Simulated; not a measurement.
# Boron, alpha-rhombohedral (B12): HSE06 at the PBE geometry

How do the levels change when part of the exchange is made exact, and what does it cost? Spin polarisation is left out. The geometry was relaxed under PBE beforehand and is kept. Exact exchange is dear, so the k-mesh is coarse, and PBE is run on the same mesh for comparison.

Method: DFT, plane waves (420 eV) with PBE-made PAW files, scalar-relativistic; functionals as named at each step, in the unnamed code.

**Experimental background.**

α-Boron is a slightly deformed cubic close packing of B₁₂ icosahedra, in which polar atoms form short, strong two-centre bonds to neighbouring icosahedra and equatorial atoms form weaker three-centre bonds that each link three icosahedra [1]. The cell is given here in the hexagonal setting with 36 atoms; the primitive rhombohedral cell holds one icosahedron.

At 90 K, single-crystal X-ray diffraction on a crystal grown from a Pt–B mixture at high pressure gives a = 4.9085 ± 0.0002 Å, c = 12.5697 ± 0.0005 Å and a cell volume of 262.27 ± 0.02 Å³ [1]. At room temperature the same technique gives a = 4.9168 ± 0.0001 Å and c = 12.5927 ± 0.0003 Å [2]. Both axes are thus longer than at 90 K by a little under 0.2%, many times the quoted uncertainties. The 90 K cell is the closer match to a static calculation, though zero-point motion of the light boron atoms still expands it.

The polar–polar bond between icosahedra measures 1.66879 ± 0.00014 Å at 90 K [1] and 1.67170 ± 0.00011 Å at room temperature [2], both from multipolar refinements. Earlier work quoted in [1] gives 1.6676 ± 0.0004 Å from synchrotron powder diffraction with maximum-entropy analysis, taken some 10 K above the 90 K study [2], and 1.6733 ± 0.0005 Å from a single crystal [1].

For the equatorial–equatorial contact, the multipolar refinements give 2.00945 ± 0.00019 Å at 90 K [1] and 2.01316 ± 0.00013 Å at room temperature [2]. The same earlier powder and single-crystal studies give 2.0105 ± 0.0004 Å and 2.0144 ± 0.0003 Å [1].

The 90 K lengths are described as agreeing very well with the earlier ones [1]. Even so, the values span about 0.006 Å for the polar bond and 0.005 Å for the equatorial one, well beyond the stated uncertainties. The step from 90 K to room temperature equals about half of the first span and three-quarters of the second. The earlier single-crystal lengths exceed even the room-temperature ones, so warming to room temperature does not by itself account for them.

Two values of the B 1s level come from elemental boron in general: 188.11 eV for the B–B component of bulk boron with 285 eV photons [5], and 187.5 eV for a reference calibrated to C 1s at 285 eV [6]. These serve only as a coarse guide.

Raman lines between 154 and 1169 cm⁻¹ from laser-deposited films on Si(100) are assigned to β₁₂ and χ₃ borophene [4], and a density of 2.29 ± 0.02 g/cm³ belongs to sintered β-boron [3]. Neither describes α-boron.

Sources

[1] "The Effects of Chemical Bonding at Subatomic Resolution: A Case Study on α-Boron" (2021, doi:10.3390/molecules26144270)
[2] "HTD2: a single-crystal X-ray diffractometer for combined high-pressure/low-temperature experiments at laboratory scale" (2022, doi:10.1107/S160057672200766X)
[3] "Polycrystalline {\gamma}-boron: As hard as polycrystalline cubic boron nitride" (2012, arXiv:1203.1748)
[4] "Influence of plasma kinetic energy during the pulsed laser deposition of borophene films on silicon (100)" (2023, doi:10.1039/d3ra04601j)
[5] "Adsorption of Atomic Hydrogen on Hydrogen Boride Sheets Studied by Photoelectron Spectroscopy" (2024, doi:10.3390/ma17194806)
[6] "Evaluating Electrolyte–Anode Interface Stability in Sodium All-Solid-State Batteries" (2022, doi:10.1021/acsami.2c12759)

The runs below aren't set against these values.

## 1. The system as given

It takes space group R-3m (No. 166, trigonal). The conventional cell has a = 4.899 Å, b = 4.899 Å, c = 12.545 Å, α = 90.00°, β = 90.00°, γ = 120.00°. Around B (site symmetry m) lie 6 B at 1.67 to 1.80 Å. B (site symmetry m) is surrounded by 7 B at 1.78 to 2.01 Å.

As a file:

```cif
data_structure
_symmetry_space_group_name_H-M 'P 1'
_symmetry_Int_Tables_number 1
_cell_length_a 5.0484
_cell_length_b 5.0484
_cell_length_c 5.0484
_cell_angle_alpha 58.055
_cell_angle_beta 58.055
_cell_angle_gamma 58.055
_cell_volume 86.92
loop_
_atom_site_label
_atom_site_type_symbol
_atom_site_fract_x
_atom_site_fract_y
_atom_site_fract_z
_atom_site_occupancy
B1 B 0.01025 0.65409 0.01025 1
B2 B 0.01025 0.01025 0.65409 1
B3 B 0.65409 0.01025 0.01025 1
B4 B 0.98975 0.34591 0.98975 1
B5 B 0.34591 0.98975 0.98975 1
B6 B 0.98975 0.98975 0.34591 1
B7 B 0.22101 0.63066 0.22101 1
B8 B 0.22101 0.22101 0.63066 1
B9 B 0.63066 0.22101 0.22101 1
B10 B 0.77899 0.36934 0.77899 1
B11 B 0.36934 0.77899 0.77899 1
B12 B 0.77899 0.77899 0.36934 1
```

## 2. PBE on the coarse mesh

The run with PBE.

input.yaml

```yaml
crystal:
  lattice:
    - [2.4496223847, 1.4142901432, 4.181550329]
    - [-2.4496223847, 1.4142901432, 4.181550329]
    - [0.0, -2.8285802864, 4.1815503291]
  atoms:
    - { symbol: B, position: [0.0102495146, 0.6540908586, 0.0102495146] }
    - { symbol: B, position: [0.0102495146, 0.0102495146, 0.6540908586] }
    - { symbol: B, position: [0.6540908586, 0.0102495146, 0.0102495146] }
    - { symbol: B, position: [0.9897504854, 0.3459091414, 0.9897504854] }
    - { symbol: B, position: [0.3459091414, 0.9897504854, 0.9897504854] }
    - { symbol: B, position: [0.9897504854, 0.9897504854, 0.3459091414] }
    - { symbol: B, position: [0.2210103349, 0.6306550509, 0.2210103349] }
    - { symbol: B, position: [0.2210103349, 0.2210103349, 0.6306550509] }
    - { symbol: B, position: [0.6306550509, 0.2210103349, 0.2210103349] }
    - { symbol: B, position: [0.7789896651, 0.3693449491, 0.7789896651] }
    - { symbol: B, position: [0.3693449491, 0.7789896651, 0.7789896651] }
    - { symbol: B, position: [0.7789896651, 0.7789896651, 0.3693449491] }
hamiltonian:
  xc: pbe
  pseudopotentials:
    kind: paw
    paw:
      B: "pseudopotentials/B.paw"
basis:
  ecutwfc: 420
  fft_grid_basis: typed
kpoints:
  mp_grid: { grid: [3, 3, 3], shift: [0, 0, 0] }
magnetization:
  spin_polarized: false
scf:
  occupations: { method: fermi_dirac, width: 0.1 }
```

What it wrote:

```text
Warning: RAYON_NUM_THREADS=8 ignored (pool sized by the plan → 8); use --threads N
Engine: dft, aarch64-unknown-linux-gnu
Pseudopotentials: kind: paw
Pseudopotential: B, paw, valence charge 3, recommended cutoff 420 eV (normal), <dir>
Functional definition: PBE
  parameter kappa = 0.804
  parameter beta = 0.06672455060314922
  exchange = pbe_x(kappa = kappa, mu = beta*pi^2/3)
  correlation = pbe_c(beta = beta)
Crystal: 12 atoms, lattice volume = 86.921 Å³
Basis set: ecut = 420 eV, 1693 PW (Γ)
Bands: 30, of which v1, the nominal top of the filled ones, is band 18 counted from 1 (17 counted from 0)
Symmetry: 12 space group operations
Space group: R-3m (ITA 166), of the structure as read, at distance tolerance 4.4e-5 Å
k-points: 6 of 27
Non-local potential: B, projectors of the file, l = 0: 2, l = 1: 2, l = 2: 1
PAW form: soft (Blöchl's): semilocal exchange-correlation on the pseudo side does not see the compensation charge
PAW one-centre angular grid: B, 110 points (default); XC on 64 Gauss nodes
Initial density: superposition of atomic densities (neutral atoms: chi_scale 0, normalization atom), corrected by the library's trained network
Initial wavefunctions: pseudopotential atomic-orbital guess
Functional: x = pbe(κ = 0.804, μ = 0.2195149727645171), c = pbe(β = 0.06672455060314922)
SCF iter   1: F=—  HF=-1871.033483 eV  |F-HF|=—  |Δ(HF+E_count)|=         —  Δρ=6.69e-3  dr2=3.48e-2  ethr=1.77e-3  ⟨swp⟩=6.5  Hψ=900  notcnv=0  defer=5
preconditioner: auto → none  [insulator: Δε(μ)=1.682 eV  Ē_g=12.401 eV  σ=0.100 eV  W_gap=1.00  n_scr=14 (ndim 8)  ℏωp=23.9 eV  f_vac=0.000  D(μ)=0.00/eV (n_scr^D=0)  ε∞_Penn≈4.7]
SCF iter   2: F=—  HF=-1871.025044 eV  |F-HF|=—  |Δ(HF+E_count)|=   8.44e-3  Δρ=2.88e-3  dr2=4.35e-3  ethr=9.68e-5  ⟨swp⟩=2.5  Hψ=324  notcnv=0  defer=11
SCF iter   3: F=—  HF=-1871.025157 eV  |F-HF|=—  |Δ(HF+E_count)|=   1.14e-4  Δρ=5.98e-4  dr2=4.16e-4  ethr=1.21e-5  ⟨swp⟩=2.7  Hψ=285  notcnv=0  defer=2
automatic band count: iteration 3 solves 28 bands in place of 30: the levels show a gap, and the empty bands left out lie too high to hold charge; the band table lists the bands solved (type scf.n_extra_bands for more)
SCF iter   4: F=—  HF=-1871.025131 eV  |F-HF|=—  |Δ(HF+E_count)|=   2.65e-5  Δρ=2.89e-4  dr2=7.29e-5  ethr=1.15e-6  ⟨swp⟩=2.0  Hψ=246  notcnv=0  defer=2
SCF iter   5: F=—  HF=-1871.025129 eV  |F-HF|=—  |Δ(HF+E_count)|=   1.87e-6  Δρ=8.80e-5  dr2=3.52e-6  ethr=2.03e-7  ⟨swp⟩=2.3  Hψ=228  notcnv=0  defer=2
SCF iter   6: F=—  HF=-1871.025131 eV  |F-HF|=—  |Δ(HF+E_count)|=   1.88e-6  Δρ=1.61e-5  dr2=1.52e-7  ethr=9.78e-9  ⟨swp⟩=2.3  Hψ=267  notcnv=0  defer=2
SCF iter   7: F=-1871.025131 eV  HF=-1871.025131 eV  |F-HF|=4.67e-9  |Δ(HF+E_count)|=   8.44e-8  Δρ=2.79e-6  dr2=3.92e-9  ethr=2.78e-10  ⟨swp⟩=2.0  Hψ=300  notcnv=0
SCF 1 converged in 7 iterations: F = -1871.025131 eV  dr2 = 3.92e-9
SCF converged after 7 iterations
Free energy (F): -1871.025131 eV
Harris-Foulkes:  -1871.025131 eV  (|F-HF|=4.67e-9)
Internal energy: -1871.025002 eV  (E = F + TS)
E sigma→0 (E₀):  -1871.025066 eV
Entropy (-TS):   -0.000129 eV (-0.011 meV/atom)
Fermi energy:    9.754331 eV
--- Per-component energies (eV) ---
  E_band       = 93.091787
  E_kinetic    = 597.952257
  E_local      = -369.861231  (includes V_loc(G=0)·N_el)
  E_nonlocal   = 136.020515
  E_hartree    = 111.667689
  E_xc         = -389.049906
  E_vxc        = -462.182688  (∫ρ·V_xc dr)
  E_paw        = -943.363229  (= ΣΔE_a)
  E_vpaw       = -32.172261  (= ΣTr[D̂ρ^β])
  E_aug_tail   = -0.000033  (compensation charges beyond the density's cutoff)
  E_ewald      = -1014.391063
  E_smearing   = -0.000129  (= −TS)
  E_closure    = 0.000000  (closes the sum)
  Σ components = -1871.025131   (vs F -1871.025131, Δ=0.00e0)
```

Wall time 0.48 s (8 threads of an Arm CPU, shared host); peak memory 0.35 GiB.

## 3. HSE06, coarse mesh

The run with HSE06.

input.yaml: that of step 2 with these lines changed.

```diff
@@ -19,3 +19,3 @@
 hamiltonian:
-  xc: pbe
+  xc: hse06
   pseudopotentials:
```

What it wrote:

```text
Warning: RAYON_NUM_THREADS=8 ignored (pool sized by the plan → 8); use --threads N
[... 3 set-up lines as earlier in the session ...]
Functional definition: HSE06
  parameter a = 0.25
  parameter omega = 0.11/bohr
  exchange = pbe_x - a*pbe_x_sr(omega) + a*exact_x_sr(omega)
  correlation = pbe_c
Crystal: 12 atoms, lattice volume = 86.921 Å³
Basis set: ecut = 420 eV, 1693 PW (Γ)
Bands: 30, of which v1, the nominal top of the filled ones, is band 18 counted from 1 (17 counted from 0)
[... 2 set-up lines as earlier in the session ...]
k-points: 6 of 27
[... 2 set-up lines as earlier in the session ...]
PAW frozen core: B, regenerated for the run's functional, and the local potential with it (the file was generated under x = pbe(κ = 0.804, μ = 0.2195149727645171), c = pbe(β = 0.06672455060314922))
[... 3 set-up lines as earlier in the session ...]
Functional: x = pbe(κ = 0.804, μ = 0.2195149727645171), c = pbe(β = 0.06672455060314922), warm-up for x = pbe(κ = 0.804, μ = 0.2195149727645171) + 0.25 (exact − pbe) at short range (hse, ω = 0.20786987370883472 Å⁻¹), c = pbe(β = 0.06672455060314922); HSE06 as pw.x's `hse` composes it (authors' and Libxc's form: `xc: wpbeh`)
SCF iter   1: F=—  HF=-1871.015433 eV  |F-HF|=—  |Δ(HF+E_count)|=         —  Δρ=6.74e-3  dr2=3.67e-2  ethr=1.77e-3  ⟨swp⟩=8.3  Hψ=903  notcnv=0
preconditioner: auto → none  [insulator: Δε(μ)=1.680 eV  Ē_g=12.404 eV  σ=0.100 eV  W_gap=1.00  n_scr=14 (ndim 8)  ℏωp=23.9 eV  f_vac=0.000  D(μ)=0.00/eV (n_scr^D=0)]
SCF iter   2: F=—  HF=-1871.006050 eV  |F-HF|=—  |Δ(HF+E_count)|=   9.38e-3  Δρ=2.88e-3  dr2=4.26e-3  ethr=1.02e-4  ⟨swp⟩=3.7  Hψ=322  notcnv=0
iter 3 solved again at ethr=1.10e-6 eV; its pass at ethr=1.18e-5 eV (dr2=3.94e-4 eV) is discarded
SCF iter   3: F=—  HF=-1871.006233 eV  |F-HF|=—  |Δ(HF+E_count)|=   1.83e-4  Δρ=6.73e-4  dr2=3.89e-4  ethr=1.10e-6  ⟨swp⟩=2.0  Hψ=637  notcnv=0
SCF iter   4: F=-1871.006241 eV  HF=-1871.006241 eV  |F-HF|=1.45e-7  |Δ(HF+E_count)|=   7.56e-6  Δρ=2.65e-4  dr2=3.79e-5  ethr=1.08e-6  ⟨swp⟩=3.0  Hψ=344  notcnv=0
SCF 1 stopped early in 4 iterations: F = -1871.006241 eV  dr2 = 3.79e-5
Initial density: handed on by an earlier stage of this run
Initial wavefunctions: those handed on with the density
Functional: x = pbe(κ = 0.804, μ = 0.2195149727645171) + 0.25 (exact − pbe) at short range (hse, ω = 0.20786987370883472 Å⁻¹), c = pbe(β = 0.06672455060314922); HSE06 as pw.x's `hse` composes it (authors' and Libxc's form: `xc: wpbeh`)
Exchange kernel: α = 0.2500, screened, ω = 0.2079 Å⁻¹, Wigner–Seitz truncation, v(0) = 1014.9277 eV·Å³, q-mesh 3×3×3, nearest image of the exchange supercell L = 14.70 Å, pair-density grid 20×20×20, without the augmentation charges, whose exchange is taken in its separable form by FFT convolution over the k-point mesh (sized by the pseudopotential files, 27×27×30 at the most), smooth part of the exact exchange by density-matrix convolution
Frozen-core exchange: fock
SCF iter   1: F=—  HF=-1872.332403 eV  |F-HF|=—  |Δ(HF+E_count)|=         —  Δρ=5.04e-3  dr2=1.59e-2  ethr=1.05e-6  ⟨swp⟩=9.8  Hψ=1015  notcnv=0
preconditioner: auto → none  [insulator: Δε(μ)=2.089 eV  Ē_g=14.168 eV  σ=0.100 eV  W_gap=1.00  n_scr=14 (ndim 8)  ℏωp=23.9 eV  f_vac=0.000  D(μ)=0.00/eV (n_scr^D=0)]
SCF iter   2: F=—  HF=-1872.326027 eV  |F-HF|=—  |Δ(HF+E_count)|=   6.38e-3  Δρ=2.21e-3  dr2=2.91e-3  ethr=1.05e-6  ⟨swp⟩=4.0  Hψ=452  notcnv=0
SCF iter   3: F=—  HF=-1872.332889 eV  |F-HF|=—  |Δ(HF+E_count)|=   6.86e-3  Δρ=1.05e-3  dr2=8.20e-4  ethr=1.05e-6  ⟨swp⟩=4.0  Hψ=414  notcnv=0
SCF iter   4: F=—  HF=-1872.332565 eV  |F-HF|=—  |Δ(HF+E_count)|=   3.23e-4  Δρ=1.39e-4  dr2=2.27e-5  ethr=1.05e-6  ⟨swp⟩=3.0  Hψ=356  notcnv=0
SCF iter   5: F=—  HF=-1872.332667 eV  |F-HF|=—  |Δ(HF+E_count)|=   1.02e-4  Δρ=9.15e-5  dr2=1.03e-5  ethr=2.60e-8  ⟨swp⟩=4.3  Hψ=535  notcnv=0  defer=2
SCF iter   6: F=-1872.332663 eV  HF=-1872.332664 eV  |F-HF|=8.96e-7  |Δ(HF+E_count)|=   3.32e-6  Δρ=2.24e-5  dr2=1.47e-6  ethr=2.60e-8  ⟨swp⟩=3.0  Hψ=353  notcnv=0
SCF 2 stopped early in 6 iterations: F = -1872.332663 eV  dr2 = 1.47e-6
hybrid outer 1: dexx = +8.575e-3 eV, tail = 1.20e-5 eV
Exchange kernel: α = 0.2500, screened, ω = 0.2079 Å⁻¹, Wigner–Seitz truncation, v(0) = 1014.9277 eV·Å³, q-mesh 3×3×3, nearest image of the exchange supercell L = 14.70 Å, pair-density grid 20×20×20, without the augmentation charges, whose exchange is taken in its separable form by FFT convolution over the k-point mesh (sized by the pseudopotential files, 27×27×30 at the most), smooth part of the exact exchange by density-matrix convolution
Frozen-core exchange: fock
SCF iter   1: F=—  HF=-1872.332591 eV  |F-HF|=—  |Δ(HF+E_count)|=         —  Δρ=1.42e-5  dr2=1.97e-7  ethr=1.66e-7  ⟨swp⟩=6.8  Hψ=535  notcnv=0
preconditioner: auto → none  [insulator: Δε(μ)=2.135 eV  Ē_g=14.170 eV  σ=0.100 eV  W_gap=1.00  n_scr=14 (ndim 8)  ℏωp=23.9 eV  f_vac=0.000  D(μ)=0.00/eV (n_scr^D=0)]
iter 2 solved again at ethr=1.85e-11 eV; its pass at ethr=5.23e-10 eV (dr2=6.66e-9 eV) is discarded
SCF iter   2: F=-1872.332591 eV  HF=-1872.332591 eV  |F-HF|=2.42e-9  |Δ(HF+E_count)|=   9.55e-9  Δρ=5.25e-6  dr2=1.72e-8  ethr=1.85e-11  ⟨swp⟩=2.3  Hψ=726  notcnv=0
SCF 3 converged in 2 iterations: F = -1872.332591 eV  dr2 = 1.72e-8
hybrid outer 2: dexx = +1.204e-7 eV, tail = 3.81e-8 eV, Δε = 1.17e-3 eV (about 7.13e-5 eV left of the loop's levels)
hybrid SCF converged: 2 outer / 8 inner (+4 warm-up), last move |dexx| = 1.20e-7 eV, tail = 3.81e-8 eV
Stability not checked: this state was not tested for a lower state beside it, because the functional holds exact exchange (a hybrid, or Hartree-Fock), whose exchange loop this test does not read (fock_operator; see scf.lower_state_search)
Free energy (F): -1872.332591 eV
Frozen-core exchange: fock
Harris-Foulkes:  -1872.332591 eV  (|F-HF|=2.42e-9)
Internal energy: -1872.332583 eV  (E = F + TS)
E sigma→0 (E₀):  -1872.332587 eV
Entropy (-TS):   -0.000008 eV (-0.001 meV/atom)
Fermi energy:    9.726643 eV
--- Per-component energies (eV) ---
  E_band       = 52.872373
  E_kinetic    = 596.245071
  E_local      = -364.922550  (includes V_loc(G=0)·N_el)
  E_nonlocal   = 132.883687
  E_hartree    = 111.245045
  E_xc         = -318.866984
  E_vxc        = -374.777183  (∫ρ·V_xc dr)
  E_exx        = -64.269175  (= α·E_x^exact, valence–valence)
  E_paw        = -950.105904  (= ΣΔE_a)
  E_vpaw       = -30.508143  (= ΣTr[D̂ρ^β])
  E_aug_tail   = -0.000032  (compensation charges beyond the density's cutoff)
  E_ewald      = -1014.391063
  E_core_change = -0.150678  (= ΣΔE_core)
  E_smearing   = -0.000008  (= −TS)
  E_closure    = -0.000000  (closes the sum)
  Σ components = -1872.332591   (vs F -1872.332591, Δ=0.00e0)
--- Band table (eV; the first three rows and the last of 6) ---
  k-point 0: bands = ["-9.2630", "-2.9707", "-2.6756", "-2.6756", "-1.3830", "-0.7105", "-0.7105", "-0.4714", "1.4724", "1.4724", "1.5277", "2.6033", "3.8798", "3.8798", "7.1938", "7.5952", "7.5952", "8.3633", "10.7835"]
  k-point 1: bands = ["-8.6294", "-5.3937", "-3.2697", "-3.2271", "-1.6968", "-0.6092", "0.3267", "1.2802", "1.4028", "1.9122", "2.7477", "4.4605", "4.8239", "5.2211", "5.7908", "6.1555", "6.4174", "7.8499", "11.4919"]
  k-point 2: bands = ["-8.4698", "-5.1512", "-3.8892", "-3.7240", "-2.2347", "-1.0647", "1.4107", "1.6063", "2.1604", "2.2264", "4.1551", "4.6417", "4.8807", "5.2643", "5.5935", "5.7749", "6.0397", "6.5748", "11.6180"]
  k-point 5: bands = ["-8.1900", "-5.4506", "-4.8274", "-3.5836", "-2.0436", "0.6272", "1.0340", "1.1793", "1.5118", "2.0967", "4.2307", "4.5820", "5.2872", "5.5229", "5.6173", "5.9520", "6.7227", "7.0928", "11.0045"]
  guard bands above this table: 11 of the run's 30 bands. The solve was not asked for them (output.publish_guard_bands: true or output.eigenvalues: true publishes all)
```

It took 3.6 s on 8 threads of an Arm CPU, shared host; peak memory 0.68 GiB.

## 4. The functionals compared

```
functional  gap on the mesh  Fermi energy (eV)  SCF cycles  exchange loops  CPU time
       PBE          1.60 eV              9.754           7               -       2 s
     HSE06          2.13 eV              9.727          12               2      19 s
```

## 5. Summary of results

| quantity | value |
| --- | --- |
| PBE: gap | 1.60 eV |
| HSE06: gap | 2.13 eV |
| HSE06: SCF cycles, exchange loops | 12, 2 |
| HSE06: CPU time over that of PBE | 9.6 |

Exact exchange widens the gap from 1.60 eV (PBE) to 2.13 eV (HSE06). HSE06 cost 9.6 times the CPU time of PBE. The exchange operator of HSE06 was renewed in 2 outer loops. A gap read on the mesh alone is an upper bound to the gap of this level of theory. Absolute energies differ from functional to functional, by eV per atom at times, and say nothing by themselves.
